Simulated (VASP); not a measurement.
A run of VASP 6.6.1:

File POSCAR:

```
ScS                                     
1.0
    0.0000000000      2.5525130547      2.5525130547
    2.5525130547      0.0000000000      2.5525130547
    2.5525130547      2.5525130547      0.0000000000
  Sc              S             
     1     1
Direct
     0.5000000000000000    0.5000000000000000    0.5000000000000000
     1.0000000000000000    1.0000000000000000    1.0000000000000000
```

Contents of INCAR.step1:

```
SYSTEM = ScS
PREC = Accurate
ENCUT = 520
EDIFF = 1E-7
ISMEAR = 0
SIGMA = 0.1
LREAL = .False.
LASPH = .True.
NELM = 100
ALGO = Normal
ISIF = 2
LWAVE = .False.
LCHARG = .True.
LMAXMIX = 4
NBANDS = 16
```

The input KPOINTS.step1:

```
regular mesh
0
Gamma
  14 14 14
  0 0 0
```

The input INCAR.step2:

```
SYSTEM = ScS
PREC = Accurate
ENCUT = 520
EDIFF = 1E-7
ISMEAR = -5
SIGMA = 0.1
LREAL = .False.
LASPH = .True.
NELM = 100
ALGO = Normal
ISIF = 2
LWAVE = .False.
LCHARG = .False.
LMAXMIX = 4
LORBIT = 11
NBANDS = 16
NEDOS = 2001
ICHARG = 11
```

Contents of KPOINTS.step2:

```
regular mesh
0
Gamma
  21 21 21
  0 0 0
```

Potentials or basis: VASP PAW LDA potentials, release 64 (Sc_sv, S).

Run with:

```console
$ cat potpaw_LDA.64/Sc_sv/POTCAR potpaw_LDA.64/S/POTCAR > POTCAR
$ cp INCAR.step1 INCAR
$ cp KPOINTS.step1 KPOINTS
$ mpirun -np 1 vasp_std > vasp.out
$ cp INCAR.step2 INCAR
$ cp KPOINTS.step2 KPOINTS
$ mpirun -np 1 vasp_std > vasp.out
```

Hardware: 1 thread of Intel(R) Xeon(R) Platinum 8488C (Sapphire Rapids) (shared host).

Question: Estimate the wall time of this run.

Answer: Run time: 120 s on 1 thread of Intel(R) Xeon(R) Platinum 8488C (Sapphire Rapids), on a shared host, peak memory 0.25 GiB. Counts: scf iterations 8, k points 286.
